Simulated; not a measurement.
Write the native input for the program that does the following.

```yaml
Task: single point
Functional: PBE
Potentials_or_basis: all-electron LAPW, scalar-relativistic
Cutoff: 266 eV (chosen from the basis error)
Basis_error_allowed: 0.001 eV/atom
k_mesh: 9 × 9 × 7
Occupations: fermi-dirac, width 0.05 eV
Spin: collinear spin, ferromagnetic start
Starting_moments: "[0.0, 4.0] μB"
```

The system is MnPt.

```
Pt Mn
1.0
     2.83000    0.00000    0.00000
     0.00000    2.83000    0.00000
     0.00000    0.00000    3.66000
Pt Mn
1 1
Cartesian
  1.4150 1.4150 1.8300
  0.0000 0.0000 0.0000
```

The input as run:

input.yaml

```yaml
crystal:
  lattice:
    - [2.83, 0.0, 0.0]
    - [0.0, 2.83, 0.0]
    - [0.0, 0.0, 3.66]
  atoms:
    - { symbol: Pt, position: [0.5, 0.5, 0.5] }
    - { symbol: Mn, position: [0.0, 0.0, 0.0], spin: 4.0 }
kpoints:
  mp_grid: { grid: [9, 9, 7] }
scf:
  occupations: { method: fermi_dirac, width: 0.05 }
hamiltonian:
  xc: pbe
  pseudopotentials: { kind: all_electron, lapw: { basis_error: 0.001 } }
magnetization:
  spin_polarized: true
output:
  forces: true
  stress: true
  eigenvalues: true
  populations: true
```

Potentials or basis: all-electron LAPW, scalar-relativistic.

The run is started by

```sh
$ dft run input.yaml --threads 2 --pin off --max-ram 6144MiB --backend cpu --events-out ev --progress --plain --runs-dir out
```

It gave:

The pressure is 4.3 GPa. The band gap on the k mesh is none (metal or under the smearing width). The net moment is 4.16 μB per cell. The absolute moment is 4.26 μB per cell and the site moments are Pt +0.35; Mn +3.78 μB.

Wall time 72 s on 2 threads of Intel(R) Xeon(R) Processor @ 2.50GHz (Skylake/Cascade Lake) (shared host), peak memory 0.61 GiB.
